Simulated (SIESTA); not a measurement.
## AgPd: equation of state with PBE

AgPd:

```xyz
2
Lattice="1.4119 0.8152 4.6344 -1.4119 0.8152 4.6344 0.0000 -1.6304 4.6344" Properties=species:S:1:pos:R:3 pbc="T T T"
Ag    0.0000    0.0000    0.0000
Pd    0.0000    0.0000    6.9515
```

The cell comes from a database or a generator and needn't be the stable form of this composition.

```json
{"Program": "SIESTA 5.4.2", "Task": "equation of state", "Functional": "PBE", "Potentials or basis": "PseudoDojo 0.4 standard (PBE files)", "Basis": "DZP (energy shift 0.003 Ry; two zetas on semicore shells)", "Grid cutoff": "800 Ry", "Energy shift": "0.003 Ry", "k mesh": "11 × 11 × 11", "Occupations": "fermi-dirac, width 0.05 eV", "Spin": "no spin polarisation"}
```

| Property | Result |
| --- | --- |
| Equilibrium volume | 16.56 Å³/atom |
| Bulk modulus at fixed shape and positions | 125 GPa |
| Pressure derivative of the bulk modulus | 5.5 (rough: it moves with the points fitted) |

Energy against volume, from the lowest point:
| volume (Å³/atom) | energy (meV/atom) |
| --- | --- |
| 15.042 | 66.49 |
| 15.362 | 39.48 |
| 15.682 | 20.15 |
| 16.002 | 7.73 |
| 16.322 | 1.30 |
| 16.642 | 0.00 |
| 16.963 | 3.62 |

All runs of the series together: 25 min on 1 thread of Arm Neoverse V1, on a shared host.

Caveat: short orbitals over semicore shells can move pressures by several GPa; the cell was scaled at fixed shape and fractional positions, which overstates the stiffness of a crystal with free parameters, most of all of layers and chains; the basis of atomic orbitals isn't converged, which shifts pressures, moduli and gaps.
